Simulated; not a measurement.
Sr2CaWO6 (P2_1/c) from a database of computed structures, relaxed with r2SCAN. Space group P2_1/c (No. 14), monoclinic; conventional cell a = 5.761 Å, b = 5.874 Å, c = 10.000 Å, β = 125.0°, 13.86 Å³ an atom. Sr has 8 O at 2.50–2.91 Å; Ca has 6 O at 2.29–2.31 Å; W has 6 O at 1.92–1.93 Å; O has 1 W at 1.92 Å and 1 Ca at 2.29 Å and 2 Sr at 2.50–2.59 Å; O has 1 W at 1.93 Å and 1 Ca at 2.29 Å and 3 Sr at 2.53–2.87 Å; O has 1 W at 1.93 Å and 1 Ca at 2.31 Å and 3 Sr at 2.53–2.91 Å.

```
Sr Ca W O
1.0
     5.76065    0.00000   -0.00445
     0.00000    5.87444    0.00000
    -5.73071    0.00000    8.19546
Sr Ca W O
4 2 2 12
Direct
  0.24196 0.95741 0.75135
  0.24196 0.54259 0.25135
  0.75804 0.04259 0.24865
  0.75804 0.45741 0.74865
  0.50000 0.50000 0.00000
  0.50000 0.00000 0.50000
  0.00000 0.50000 0.50000
  0.00000 0.00000 0.00000
  0.69083 0.47300 0.27326
  0.69083 0.02700 0.77326
  0.30917 0.52700 0.72674
  0.30917 0.97300 0.22674
  0.77163 0.68747 0.53995
  0.77163 0.81253 0.03995
  0.22837 0.31253 0.46005
  0.22837 0.18747 0.96005
  0.86426 0.23240 0.54754
  0.86426 0.26760 0.04754
  0.13574 0.76760 0.45246
  0.13574 0.73240 0.95246
```

3 runs of the program on this cell differ in the functional (and in the settings that go with it). Levels are in eV from each run's valence top; v1 is the last filled band, c1 the first empty one.

Run A, mean stress -1.0 GPa (compression positive):
```tsv
point	v4	v3	v2	v1	c1	c2
Γ	-0.23	-0.22	-0.19	-0.05	4.65	4.88
Z	-0.27	-0.27	-0.02	-0.02	5.26	5.26
D	-0.30	-0.30	-0.01	-0.01	5.25	5.25
B	-0.21	-0.21	-0.10	-0.10	4.84	4.84
A	-0.16	-0.16	-0.11	-0.11	5.23	5.23
E	-0.40	-0.40	-0.04	-0.04	4.72	4.72
```

Run B, mean stress -1.1 GPa (compression positive):
```tsv
point	v4	v3	v2	v1	c1	c2
Γ	-0.21	-0.21	-0.20	-0.05	5.41	5.64
Z	-0.27	-0.27	-0.02	-0.02	6.04	6.04
D	-0.30	-0.30	-0.01	-0.01	6.03	6.03
B	-0.21	-0.21	-0.11	-0.11	5.60	5.60
A	-0.16	-0.16	-0.11	-0.11	6.00	6.00
E	-0.39	-0.39	-0.04	-0.04	5.49	5.49
```

Run C, mean stress 0.0 GPa (compression positive):
```tsv
point	v4	v3	v2	v1	c1	c2
Γ	-0.24	-0.23	-0.20	-0.04	3.59	3.80
Z	-0.27	-0.27	-0.03	-0.03	4.16	4.16
D	-0.31	-0.31	-0.01	-0.01	4.16	4.16
B	-0.23	-0.23	-0.10	-0.10	3.76	3.76
A	-0.16	-0.16	-0.13	-0.13	4.14	4.14
E	-0.39	-0.39	-0.05	-0.05	3.66	3.66
```

Question: Match the runs to r2SCAN, HSE06, PBE0.

Answer: A is HSE06, B is PBE0, C is r2SCAN. In order of the gap: r2SCAN 3.59, HSE06 4.65, PBE0 5.41 eV. The stress vanishes for r2SCAN, which relaxed the cell.

Spin-unpolarised throughout; all numbers are computed.

Spin-orbit coupling is left out, which matters wherever the heavy atoms make up the band edges.

The stress of a hybrid is loosely converged in these runs.

The meshes of the hybrids are coarse, so their gaps aren't converged to the digits shown.

Wall times with 20 atoms in the input: PBE band structure, 12 s; r2SCAN single point, 19 s; PBE relaxation, 25 s; r2SCAN relaxation, 25 s; PBE0 single point, 2.1 min; HSE06 single point, 2.4 min. They ran on one NVIDIA H100 GPU, with 2 threads of AMD EPYC 7R13 (Zen 3). Each time covers all that its run computed. The hosts were shared, so the times are rough. The program was a development build.
